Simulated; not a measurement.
## LaRu₂, a database entry at a rescaled volume

```
Ru La
1.0
     0.00000    3.88111    3.88111
     3.88111    0.00000    3.88111
     3.88111    3.88111    0.00000
Ru La
4 2
Direct
  0.62500 0.62500 0.62500
  0.12500 0.62500 0.62500
  0.62500 0.62500 0.12500
  0.62500 0.12500 0.62500
  0.00000 0.00000 0.00000
  0.25000 0.25000 0.25000
```

The numbers come from plane-wave PAW DFT: PBE, no spin polarisation, 420 eV, 6×6×6 Γ-centred k points, cold occupations (width 0.0237 eV). Nothing was relaxed.

(1) Is the cell too large or too small?

(2) How is the charge shared?

(3) Is it stable against the elements?

(4) What happens at the Fermi level?

Origin: a database entry at a rescaled volume. Caveats: many states at the Fermi level without spin polarisation, so a magnetic state may lie lower; f levels without a U or exact exchange are poorly placed.

Answers

(1) The pressure is -2.7 GPa (compression positive), so with the atoms held at these fractions the cell would first shrink.

(2) Bader charges in e: La +1.24, Ru -0.62. In the mean La gives up most and Ru takes most.

(3) -0.08 eV an atom against the elements' usual phases (free molecules for gases, crystals otherwise, with no correction for O₂ or N₂), so it is bound against them; other compounds may still compete. Relaxing would lower it.

(4) It is a metal, with about 9.6 states/eV a cell as the mean within 0.25 eV of the Fermi level, mostly Ru d (87 %).

The run behind this (6 atoms in its input) took 36 s of wall time on one thread (processor not recorded). The program was a development build.
